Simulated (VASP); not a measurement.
Crystal: BW2.

```
W B
1.0
    -2.78400    2.78400    2.37200
     2.78400   -2.78400    2.37200
     2.78400    2.78400   -2.37200
W B
4 2
Direct
  0.83080 0.66920 0.50000
  0.33080 0.83080 0.16160
  0.16920 0.33080 0.50000
  0.66920 0.16920 0.83840
  0.75000 0.75000 0.00000
  0.25000 0.25000 0.00000
```

Base run:

| Property | Result |
| --- | --- |
| Program | VASP 6.6.1 |
| Functional | RPBE |
| Potentials or basis | VASP PAW PBE potentials, release 64 (W_sv, B) |
| Cutoff | 520 eV |
| k mesh | 5 × 5 × 5 |
| Occupations | fermi-dirac, width 0.05 eV |
| Spin | no spin polarisation |

Its results: pressure 9.3 GPa; largest force 0.162 eV/Å.

Problem. After a change of settings the same cell gave: pressure -4.6 GPa; largest force 0.169 eV/Å. Which change was it?
A. functional from RPBE to LDA; potentials or basis from VASP PAW PBE potentials, release 64 (W_sv, B) to VASP PAW LDA potentials, release 64 (W_sv, B)
B. functional from RPBE to PW91
C. functional from RPBE to r2SCAN; further incar settings from ALGO = Fast; EDIFF = 1e-06 to ALGO = Normal; EDIFF = 1e-06
D. functional from RPBE to AM05

Solution. D.

AM05 binds more tightly than RPBE, so the same cell stands under less pressure.

Caveats: the PAW data sets were made with another functional, which shifts forces and pressure a little.

Timing: 12 timed runs behind this (inputs of 6 atoms) took 3.4 to 16 min of wall time each (median 5.2 min), on one MPI rank of Intel Xeon Platinum 8488C (Sapphire Rapids). Of these: AM05 band structure, 3.4 min; RPBE band structure, 3.5 min; PW91 band structure, 6.4 min; r2SCAN band structure, 16 min. Each time covers all that its run computed. The hosts were shared, so the times are rough.
